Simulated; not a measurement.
**Si2Ni: the effect of functional**

Crystal: Si2Ni.

```
CELL_PARAMETERS angstrom
0.00000 2.73857 2.73857
2.73857 0.00000 2.73857
2.73857 2.73857 0.00000
ATOMIC_POSITIONS crystal
Ni 0.00000 0.00000 0.00000
Si 0.75000 0.75000 0.75000
Si 0.25000 0.25000 0.25000
```

The cell isn't the ideal one: volume scaled by 1.04.

Alike in all runs:

* Program: an electronic-structure code
* Task: single point
* Potentials or basis: all-electron LAPW, scalar-relativistic
* Cutoff: 260 eV (chosen from the basis error)
* Basis error allowed: 0.002 eV/atom
* k mesh: 9 × 9 × 9
* Occupations: fermi-dirac, width 0.05 eV
* Spin: collinear spin, ferromagnetic start
* Starting moments: [1.0, 0.0, 0.0] μB

Task: One run gave: pressure -9.6 GPa. Which functional did it use?
A. LDA
B. PBEsol
C. r2SCAN

Result: A.

```tsv
functional	pressure (GPa)
LDA	-9.6
PBEsol	-6.4
r2SCAN	-6.8
```

Caveats: the starting moments weren't kept.

Wall times with 3 atoms in the input: LDA single point, 7.1 s; PBEsol single point, 7.1 s; r2SCAN single point, 16 s. They ran on 4 threads of AMD EPYC 7R43 (Zen 3). Each time covers all that its run computed. The hosts were shared with other jobs. The program was a development build.
